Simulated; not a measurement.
# BaTiO3 (P1): a series of runs

Aim: see how the results for BaTiO3 move with the level of theory and the settings. Levels: PBEsol, r2SCAN. Tasks: band structure.

Program: an electronic-structure code. These are calculated values, not measurements. Logs are shortened: lines on timing, memory, paths and dates and some standing lists are left out, and cuts for length are marked.

**1. The crystal as given**

The typed cell holds 10 atoms: a = 4.000 Å, b = 4.000 Å, c = 8.036 Å, α = 90.00°, β = 90.00°, γ = 90.00°.

**2. Band structure, PBEsol, spin-orbit coupling, no magnetisation**

File input.yaml:

```yaml
crystal:
  lattice:
    - [3.9998, 0.0, 0.0]
    - [0.0, 3.9998, 0.0]
    - [0.0, 0.0, 8.036]
  atoms:
    - { symbol: Ba, position: [0.99933387, 0.00148967, 0.00205798] }
    - { symbol: Ba, position: [0.00066613, 0.99851033, 0.49794202] }
    - { symbol: Ti, position: [0.48935347, 0.49786156, 0.23992239] }
    - { symbol: Ti, position: [0.51064653, 0.50213844, 0.74207761] }
    - { symbol: O, position: [0.50279005, 0.50209599, 0.01077264] }
    - { symbol: O, position: [0.49720995, 0.49790401, 0.50522736] }
    - { symbol: O, position: [0.50567457, 0.00167772, 0.25809841] }
    - { symbol: O, position: [0.49432543, 0.99832228, 0.75690159] }
    - { symbol: O, position: [0.00776503, 0.499712, 0.26264036] }
    - { symbol: O, position: [0.99223497, 0.500288, 0.75235964] }
hamiltonian:
  xc: pbesol
  pseudopotentials: { kind: paw_fr }
magnetization:
  noncollinear: true
  spin_orbit: true
kpoints:
  mp_grid: { grid: [7, 7, 4] }
  band_path:
    path:
      - [[0.0, 0.0, 0.0], [0.0, 0.5, 0.0], [0.5, 0.5, 0.0], [0.0, 0.0, 0.0], [0.0, 0.0, 0.5], [0.0, 0.5, 0.5], [0.5, 0.5, 0.5], [0.0, 0.0, 0.5]]
      - [[0.0, 0.5, 0.0], [0.0, 0.5, 0.5]]
      - [[0.5, 0.5, 0.0], [0.5, 0.5, 0.5]]
    npoints: 10
scf:
  occupations: { method: fermi_dirac, width: 0.05 }
  n_extra_bands: 25
output:
  forces: true
  stress: true
  eigenvalues: true
  fatbands: true
  write_density: true
  write_potential: true
  elf: true
  volumetric_format: npy
```

Potentials or basis: built-in PAW.

Command:

```sh
> dft run input.yaml --threads 4 --pin off --max-ram 11264MiB --backend cpu --events-out ev --progress --plain --runs-dir out
```

Output:

```text
Warning: RAYON_NUM_THREADS=4 ignored (pool sized by the plan → 4); use --threads N
scf.n_extra_bands = 25 over 80 filled bands (N_el = 80.0): the run solves 105 bands
Engine: dft, aarch64-unknown-linux-gnu
Pseudopotentials: kind: paw_fr
Pseudopotential: Ba, paw_fr, valence charge 10, recommended cutoff 420 eV (normal), Ba.paw#standard-fr
Pseudopotential: Ti, paw_fr, valence charge 12, recommended cutoff 420 eV (normal), Ti.paw#standard-fr
Pseudopotential: O, paw_fr, valence charge 6, recommended cutoff 420 eV (normal), O.paw#standard-fr
Functional definition: PBEsol
  exchange = pbesol_x
  correlation = pbesol_c
non-collinear run that drives no moment, with spin-orbit: no starting moment large enough to seed its density (crystal.atoms[].spin), no starting occupations that ask for one, no magnetisation constraint and no magnetic field, so the semilocal B_xc is pinned to zero
Crystal: 10 atoms, lattice volume = 128.563 Å³
Basis set: ecut = 420 eV, 2475 PW (Γ), exchange–correlation on 54×54×108 points (8 copies of the dense FFT grid, shifted against one another)
Bands: 105, of which v1, the nominal top of the filled ones, is band 80 counted from 1 (79 counted from 0)
Symmetry: 1 space group operations + 1 with time reversal
Magnetic group: BNS 1.2 (UNI 2), of the structure as read, at distance tolerance 5.0e-5 Å
k-points: 99 of 196 (time reversal used)
Projection manifold: j_resolved (fully-relativistic pseudo-atomic orbitals)
Non-local potential: Ba, projectors of the file, l = 0: 3, l = 1: 4, l = 2: 4, l = 3: 4
Non-local potential: Ti, projectors of the file, l = 0: 3, l = 1: 4, l = 2: 6, l = 3: 2
Non-local potential: O, projectors of the file, l = 0: 2, l = 1: 4, l = 2: 2
PAW form: soft (Blöchl's): semilocal exchange-correlation on the pseudo side does not see the compensation charge
PAW frozen core: Ba, regenerated for the run's functional, and the local potential with it (the file was generated under x = pbe(κ = 0.804, μ = 0.2195149727645171), c = pbe(β = 0.06672455060314922))
PAW frozen core: Ti, regenerated for the run's functional, and the local potential with it (the file was generated under x = pbe(κ = 0.804, μ = 0.2195149727645171), c = pbe(β = 0.06672455060314922))
PAW frozen core: O, regenerated for the run's functional, and the local potential with it (the file was generated under x = pbe(κ = 0.804, μ = 0.2195149727645171), c = pbe(β = 0.06672455060314922))
PAW one-centre angular grid: Ba, 194 points (default); XC on 64 Gauss nodes
PAW one-centre angular grid: Ti, 590 points (default); XC on 96 Gauss nodes
PAW one-centre angular grid: O, 110 points (default); XC on 64 Gauss nodes
Initial density: superposition of atomic densities (chi_scale 0.1, normalization cell, long waves kept (reshape's long-wave potential 0.03 eV rms))
Initial wavefunctions: pseudopotential atomic-orbital guess
Functional: x = pbesol(κ = 0.804, μ = 0.12345679012345678), c = pbesol(β = 0.046)
[... 14 lines left out ...]
NSCF: frozen V_eff on 93 k-points
SCF converged after 11 iterations
Magnetization: |M| = 0.0000 μB,  M = (+0.0000, +0.0000, +0.0000) μB
Absolute magnetization: 0.0000 μB (∫|m|)
  site 0: m = (+0.0000, +0.0000, +0.0000) μB, |m| = 0.0000 μB  (R = 1.15 Å)
  site 1: m = (+0.0000, +0.0000, +0.0000) μB, |m| = 0.0000 μB  (R = 1.13 Å)
  site 2: m = (+0.0000, +0.0000, +0.0000) μB, |m| = 0.0000 μB  (R = 0.76 Å)
  site 3: m = (+0.0000, +0.0000, +0.0000) μB, |m| = 0.0000 μB  (R = 0.79 Å)
  site 4: m = (+0.0000, +0.0000, +0.0000) μB, |m| = 0.0000 μB  (R = 0.76 Å)
  site 5: m = (+0.0000, +0.0000, +0.0000) μB, |m| = 0.0000 μB  (R = 0.79 Å)
  site 6: m = (+0.0000, +0.0000, +0.0000) μB, |m| = 0.0000 μB  (R = 0.82 Å)
  site 7: m = (+0.0000, +0.0000, +0.0000) μB, |m| = 0.0000 μB  (R = 0.82 Å)
  site 8: m = (+0.0000, +0.0000, +0.0000) μB, |m| = 0.0000 μB  (R = 0.80 Å)
  site 9: m = (+0.0000, +0.0000, +0.0000) μB, |m| = 0.0000 μB  (R = 0.80 Å)
Free energy (F): -20064.351737 eV
Harris-Foulkes:  -20064.351737 eV  (|F-HF|=1.51e-9)
Internal energy: -20064.351737 eV  (E = F + TS)
E sigma→0 (E₀):  -20064.351737 eV
Fermi energy:    11.128924 eV
--- Per-component energies (eV) ---
  E_band       = -290.511595
  E_kinetic    = 1934.312110
  E_local      = -4206.342255  (includes V_loc(G=0)·N_el)
  E_nonlocal   = 413.939272
  E_hartree    = 1636.305300
  E_xc         = -971.969494
  E_vxc        = -1085.384646  (∫ρ·V_xc dr)
  E_paw        = -13242.543929  (= ΣΔE_a)
  E_vpaw       = -619.659609  (= ΣTr[D̂ρ^β])
  E_aug_tail   = 0.014758  (compensation charges beyond the density's cutoff)
  E_ewald      = -5628.863590
  E_core_change = 0.796091  (= ΣΔE_core)
  E_smearing   = -0.000000  (= −TS)
  E_closure    = 0.000000  (closes the sum)
  Σ components = -20064.351737   (vs F -20064.351737, Δ=0.00e0)
--- Forces (eV/Å), atoms counted from 1 ---
  atom   1  Ba    -0.02308462    -0.03323995    -0.21238548
  atom   2  Ba     0.01741796     0.03426977     0.00945959
  atom   3  Ti    -0.08316765    -0.02524380     0.92810705
  atom   4  Ti     0.09521693     0.02566880    -0.77608211
  atom   5  O     -0.06615495    -0.04614280    -0.25334068
  atom   6  O      0.09602391     0.05556657     0.94007021
  atom   7  O     -0.02947372     0.00057323    -0.36188820
  atom   8  O      0.02400853    -0.00756408     0.05416005
  atom   9  O      0.10608862     0.02528860    -0.58552355
  atom  10  O     -0.13687597    -0.02917791     0.25748214
  max |Σ_I F_I| component: 5.90e-5 eV/Å
--- Stress (GPa, compression-positive) ---
       -3.327732       0.016022       0.074458
        0.016022      -3.954432      -0.003215
        0.074458      -0.003215      -2.270967
  P = ⅓ Tr σ = -3.1844 GPa (-31.844 kbar)
--- Band table (eV; the first three rows and the last of 99) ---
  k-point 0: bands = ["-46.0664", "-46.0664", "-45.9788", "-45.9788", "-22.8655", "-22.8655", "-22.7973", "-22.7973", "-22.2249", "-22.2249", "-22.1917", "-22.1917", "-22.1644", "-22.1644", "-22.1065", "-22.1065", "-14.5525", "-14.5525", "-14.2317", "-14.2317", "-6.8453", "-6.8453", "-6.6473", "-6.6473", "-6.0458", "-6.0458", "-5.9152", "-5.9152", "-5.8687", "-5.8687", "-5.6503", "-5.6503", "-1.0882", "-1.0882", "-0.7189", "-0.7189", "0.8182", "0.8182", "0.8499", "0.8499", "1.1651", "1.1651", "1.3208", "1.3208", "6.0959", "6.0959", "7.3513", "7.3513", "7.3712", "7.3712", "7.6979", "7.6979", "7.9193", "7.9193", "7.9314", "7.9314", "8.0774", "8.0774", "8.1707", "8.1707", "8.1993", "8.1993", "8.2392", "8.2392", "8.8654", "8.8654", "8.8925", "8.8925", "8.9834", "8.9834", "9.4085", "9.4085", "9.4662", "9.4662", "9.7562", "9.7562", "9.8818", "9.8818", "9.9078", "9.9078", "12.0714", "12.0714", "12.1802", "12.1802", "12.2993", "12.2993", "12.3219", "12.3219", "13.8287", "13.8287", "13.8692", "13.8692", "14.2814", "14.2814", "14.3743", "14.3743", "14.4134", "14.4134", "15.0874", "15.0874", "15.1778", "15.1778", "16.3154", "16.3154", "17.1592"]
  k-point 1: bands = ["-46.0664", "-46.0664", "-45.9788", "-45.9788", "-22.8649", "-22.8649", "-22.7977", "-22.7977", "-22.2229", "-22.2228", "-22.1916", "-22.1916", "-22.1669", "-22.1669", "-22.1065", "-22.1065", "-14.5470", "-14.5470", "-14.2380", "-14.2380", "-6.7966", "-6.7964", "-6.6435", "-6.6433", "-6.0660", "-6.0659", "-5.9127", "-5.9126", "-5.8716", "-5.8716", "-5.6967", "-5.6966", "-1.0690", "-1.0688", "-0.7346", "-0.7344", "0.8314", "0.8314", "0.8891", "0.8892", "1.1490", "1.1490", "1.2776", "1.2777", "6.3308", "6.3311", "7.4301", "7.4314", "7.4663", "7.4692", "7.5421", "7.5525", "7.7711", "7.7802", "7.8699", "7.8707", "8.1175", "8.1191", "8.2235", "8.2244", "8.2763", "8.2775", "8.4080", "8.4086", "8.7209", "8.7219", "8.7471", "8.7498", "8.8561", "8.8585", "9.4520", "9.4546", "9.4984", "9.5049", "9.5205", "9.5260", "9.7518", "9.7527", "9.8350", "9.8357", "12.0905", "12.0907", "12.1872", "12.1873", "12.5335", "12.5341", "12.5620", "12.5627", "13.6247", "13.6257", "13.6669", "13.6680", "14.2814", "14.2821", "14.3760", "14.3765", "14.7872", "14.7872", "15.3602", "15.3602", "15.4615", "15.4617", "16.1123", "16.1124", "16.8672"]
  k-point 2: bands = ["-46.0664", "-46.0664", "-45.9788", "-45.9788", "-22.8643", "-22.8643", "-22.7981", "-22.7981", "-22.2206", "-22.2206", "-22.1915", "-22.1915", "-22.1696", "-22.1696", "-22.1065", "-22.1065", "-14.5414", "-14.5414", "-14.2446", "-14.2446", "-6.7159", "-6.7159", "-6.6708", "-6.6708", "-6.0810", "-6.0810", "-5.9095", "-5.9095", "-5.8751", "-5.8751", "-5.7487", "-5.7487", "-1.0478", "-1.0478", "-0.7520", "-0.7520", "0.8458", "0.8458", "0.9401", "0.9401", "1.1313", "1.1313", "1.2231", "1.2231", "6.8074", "6.8074", "7.0710", "7.0710", "7.5931", "7.5931", "7.6137", "7.6137", "7.6848", "7.6848", "7.7148", "7.7148", "8.1954", "8.1954", "8.2675", "8.2675", "8.4644", "8.4644", "8.5440", "8.5440", "8.5689", "8.5689", "8.6581", "8.6581", "8.8378", "8.8378", "8.9571", "8.9571", "9.5392", "9.5392", "9.6029", "9.6029", "9.6470", "9.6470", "9.7359", "9.7359", "12.1238", "12.1238", "12.1578", "12.1578", "12.9822", "12.9822", "13.0128", "13.0128", "13.2010", "13.2010", "13.2765", "13.2765", "14.2820", "14.2820", "14.3760", "14.3760", "15.3817", "15.3817", "15.6590", "15.6590", "15.8528", "15.8528", "16.1236", "16.1236", "16.3008"]
  k-point 98: bands = ["-46.0654", "-46.0654", "-45.9777", "-45.9777", "-22.8818", "-22.8811", "-22.8136", "-22.8127", "-22.2435", "-22.2430", "-22.2098", "-22.2089", "-22.1821", "-22.1810", "-22.1302", "-22.1294", "-14.4330", "-14.4330", "-14.1275", "-14.1275", "-6.7328", "-6.7306", "-6.2902", "-6.2872", "-5.9793", "-5.9770", "-5.8412", "-5.8367", "-5.7753", "-5.7720", "-5.7277", "-5.7233", "-1.1099", "-1.0879", "-0.7870", "-0.7465", "0.6684", "0.6762", "0.8483", "0.8763", "1.1011", "1.1252", "1.2264", "1.2547", "6.0077", "6.0094", "6.2077", "6.2101", "6.4271", "6.4402", "6.5596", "6.5704", "7.1139", "7.1175", "7.2995", "7.3105", "7.4083", "7.4163", "7.4454", "7.4554", "7.6457", "7.6731", "7.7915", "7.8222", "8.1188", "8.1264", "8.5651", "8.5726", "8.9350", "8.9429", "9.1462", "9.1728", "9.2054", "9.2155", "9.2440", "9.2660", "9.3901", "9.4010", "9.9036", "9.9055", "12.7828", "12.7968", "13.6808", "13.6974", "13.7241", "13.7295", "13.7526", "13.7577", "13.8060", "13.8091", "14.0779", "14.0811", "15.0296", "15.0363", "15.6804", "15.6868", "16.4474", "16.4504", "17.3772", "17.3898", "17.4822", "17.4861", "17.8359", "17.8457", "18.0254"]
```

It took 5.8 min on 4 threads of Arm Neoverse V2, shared host; peak memory 2.8 GiB.

What came out:

```
Free energy             : -20064.3517 eV
Pressure                : -3.2 GPa
Largest force           : 0.947 eV/Å
Band gap on the k mesh  : 2.01 eV
Band gap along the path : 1.91 eV
```

Forces in eV/Å, atoms in the order of the input:
```
Ba  -0.023 -0.033 -0.212
Ba   0.017  0.034  0.009
Ti  -0.083 -0.025  0.928
Ti   0.095  0.026 -0.776
O   -0.066 -0.046 -0.253
O    0.096  0.056  0.940
O   -0.029  0.001 -0.362
O    0.024 -0.008  0.054
O    0.106  0.025 -0.586
O   -0.137 -0.029  0.257
```

Stress tensor (GPa, compression positive):
```
-3.33  0.02  0.07
 0.02 -3.95  0.00
 0.07  0.00 -2.27
```

Levels at the corners of the path, in eV from the valence-band top:
```
point  band 77  band 78  band 79  band 80  band 81  band 82  band 83  band 84
    Γ    -0.28    -0.28    -0.25    -0.25     1.91     1.91     2.02     2.02
    X    -0.81    -0.81    -0.13    -0.13     2.27     2.27     3.56     3.56
    M    -0.05    -0.05     0.00     0.00     3.62     3.62     3.65     3.65
    Γ    -0.28    -0.28    -0.25    -0.25     1.91     1.91     2.02     2.02
    Z    -0.51    -0.51    -0.42    -0.42     1.97     1.97     2.00     2.00
    R    -0.63    -0.63    -0.45    -0.45     2.88     2.88     3.18     3.18
    A    -0.03    -0.03    -0.02    -0.02     3.86     3.86     3.89     3.89
    Z    -0.51    -0.51    -0.42    -0.42     1.97     1.97     2.00     2.00
    X    -0.81    -0.81    -0.13    -0.13     2.27     2.27     3.56     3.56
    R    -0.63    -0.63    -0.45    -0.45     2.88     2.88     3.18     3.18
    M    -0.05    -0.05     0.00     0.00     3.62     3.62     3.65     3.65
    A    -0.03    -0.03    -0.02    -0.02     3.86     3.86     3.89     3.89
```

Caveat: the k mesh misses the band edges, so the gap on the mesh is wider than the one along the path; the pressure holds a Pulay correction of +0.6 GPa for the finite cutoff; the PAW data sets come from PBE, with cores solved anew for the run's functional, which leaves a small shift of forces and pressure.

**3. Band structure, r2SCAN**

Changes to input.yaml since step 2:

```diff
@@ -17,7 +17,4 @@
 hamiltonian:
-  xc: pbesol
-  pseudopotentials: { kind: paw_fr }
-magnetization:
-  noncollinear: true
-  spin_orbit: true
+  xc: r2scan
+  pseudopotentials: { kind: paw }
 kpoints:
@@ -37,6 +34,2 @@
   eigenvalues: true
-  fatbands: true
-  write_density: true
-  write_potential: true
-  elf: true
-  volumetric_format: npy
+  fatbands: false
```

Potentials or basis: built-in PAW.

Command:

```sh
> dft run input.yaml --threads 4 --pin off --max-ram 11264MiB --backend cpu --events-out ev --progress --plain --runs-dir out
```

It took 78 s on 4 threads of Arm Neoverse V2, shared host; peak memory 1.2 GiB.

Results (log left out):

```yaml
Free_energy: -20367.5766 eV
Pressure: -0.1 GPa
Largest_force: 1.022 eV/Å
Band_gap_on_the_k_mesh: 2.40 eV
Band_gap_along_the_path: 2.31 eV
```

Forces on the atoms (eV/Å):
```
Ba  -0.019 -0.036 -0.211
Ba   0.013  0.038  0.048
Ti  -0.078 -0.025  0.998
Ti   0.094  0.026 -0.817
O   -0.078 -0.051 -0.243
O    0.109  0.060  1.015
O   -0.046  0.002 -0.421
O    0.039 -0.009  0.038
O    0.120  0.026 -0.671
O   -0.155 -0.030  0.264
```

Stress tensor (GPa, compression positive):
```
-0.24  0.02  0.08
 0.02 -0.86  0.00
 0.08  0.00  0.79
```

Levels at the corners of the path, in eV from the valence-band top:
| point | band 37 | band 38 | band 39 | band 40 | band 41 | band 42 | band 43 | band 44 |
| --- | --- | --- | --- | --- | --- | --- | --- | --- |
| Γ | -0.72 | -0.33 | -0.33 | -0.29 | 2.31 | 2.41 | 2.53 | 2.54 |
| X | -0.91 | -0.88 | -0.88 | -0.13 | 2.64 | 3.88 | 3.91 | 3.98 |
| M | -0.09 | -0.07 | -0.05 | 0.00 | 3.95 | 3.97 | 4.36 | 4.58 |
| Γ | -0.72 | -0.33 | -0.33 | -0.29 | 2.31 | 2.41 | 2.53 | 2.54 |
| Z | -0.62 | -0.58 | -0.50 | -0.44 | 2.35 | 2.40 | 3.17 | 3.19 |
| R | -1.21 | -1.13 | -0.63 | -0.44 | 3.22 | 3.53 | 3.89 | 3.93 |
| A | -0.48 | -0.46 | -0.03 | -0.02 | 4.18 | 4.22 | 4.29 | 4.30 |
| Z | -0.62 | -0.58 | -0.50 | -0.44 | 2.35 | 2.40 | 3.17 | 3.19 |
| X | -0.91 | -0.88 | -0.88 | -0.13 | 2.64 | 3.88 | 3.91 | 3.98 |
| R | -1.21 | -1.13 | -0.63 | -0.44 | 3.22 | 3.53 | 3.89 | 3.93 |
| M | -0.09 | -0.07 | -0.05 | 0.00 | 3.95 | 3.97 | 4.36 | 4.58 |
| A | -0.48 | -0.46 | -0.03 | -0.02 | 4.18 | 4.22 | 4.29 | 4.30 |

Caveat: the k mesh misses the band edges, so the gap on the mesh is wider than the one along the path; spin-orbit coupling is left out, which moves the levels of the heavy elements; the PAW data sets come from PBE, with cores solved anew for the run's functional, which leaves a small shift of forces and pressure; forces of over 1 eV/Å show positions far from the minimum, so gaps and moduli don't describe the material at rest.
